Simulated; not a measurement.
Runs of the program on MoSeS. The cell holds a slab with vacuum, 6 atoms: a = 3.250 Å, b = 3.250 Å, c = 22.182 Å, α = 90.00°, β = 90.00°, γ = 120.00°.

```tsv
level	cutoff (eV)	gap on the mesh (eV)	relaxed volume (Å³/atom)
RPBE	420	0.54	36.32
revPBE	420	0.56	36.68
LDA	420	0.89	32.03
PBEsol	420	0.88	32.66
BLYP	420	0.44	(c)
r2SCAN	500	0.76	(b)
PBE	420	0.64	(a)
```

Alike in all rows: task relaxation of cell and atoms; potentials or basis built-in PAW; no spin polarisation; cell relaxed; k mesh 9 × 9 × 2; smearing fermi-dirac 0.05 eV.

Estimate the missing entries.

(a) 34.48; (b) 33.82; (c) 36.49.

Caveats: odd divisions of the mesh miss points on the zone boundary, where band edges often lie, so the gap on the mesh can be too wide; the plane-wave basis is chosen anew once the cell has moved, so the energies of steps on either side of that aren't comparable; without dispersion, layers of such crystals drift apart on relaxing, which shifts levels and gaps; volumes and pressures include the vacuum; the PAW data sets come from PBE, with cores solved anew for the run's functional, which leaves a small shift of forces and pressure (some runs).

A k mesh can miss the band edges, and the runs leave out spin-orbit coupling on Mo, Se.

Time and hardware: 7 timed runs behind this (inputs of 6 atoms) took 72 s to 4 min of wall time each (median 1.7 min), on 2 threads of Arm Neoverse V2. Among them: LDA cell relaxation, 72 s; PBE cell relaxation, 98 s; RPBE cell relaxation, 1.7 min; BLYP cell relaxation, 4 min. Each time covers all that its run computed. The hosts were shared, so the times are rough. The program was a development build.
